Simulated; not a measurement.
The system is AlIr.

```
CELL_PARAMETERS angstrom
2.99455 0.00000 0.00000
0.00000 2.99455 0.00000
0.00000 0.00000 2.99455
ATOMIC_POSITIONS crystal
Ir 0.50000 0.50000 0.50000
Al 0.00000 0.00000 0.00000
```

The cell comes from a database or a generator and needn't be the stable form of this composition.

* Program: an electronic-structure code
* Task: relaxation of cell and atoms
* Functional: HSE06
* Potentials or basis: built-in PAW
* Cutoff: 420 eV (not typed: the program's choice for these potentials)
* k mesh: 5 × 5 × 5
* Occupations: fermi-dirac, width 0.05 eV
* Spin: no spin polarisation

At the start: volume 13.43 Å³/atom.

Task: How do energy, volume and symmetry change on relaxing?

Result: It ends after 4 steps and the volume is 13.24 Å³/atom (-1.4 %); space group Pm-3m (No. 221, to 0.05 Å).

The path:
```
step  energy change (eV)  largest force (eV/Å)  volume (Å³)
   1              0.0000                0.0000        26.85
   2             -0.0032                0.0000        26.29
   3             -0.0042                0.0000        26.49
   4             -0.0042                0.0000        26.49
```

Final structure:
```
Ir Al
1.0
     2.98089    0.00000    0.00000
     0.00000    2.98089    0.00000
     0.00000    0.00000    2.98089
Ir Al
1 1
Cartesian
  1.4904 1.4904 1.4904
  0.0000 0.0000 0.0000
```

Caveat: the plane-wave basis is chosen anew once the cell has moved, so the energies of steps on either side of that aren't comparable; the PAW data sets come from PBE, with cores solved anew for the run's functional, which leaves a small shift of forces and pressure.

Time and hardware: a run of the HSE06 cell relaxation behind this (2 atoms in its input) took 26 s on 2 threads of Arm Neoverse V1, with a peak memory of 0.69 GiB. The command was `dft run input.yaml --threads 2 --pin off --max-ram 5632MiB --backend cpu --events-out ev --progress --plain --runs-dir out`. The host was shared with other jobs. The program was a development build.
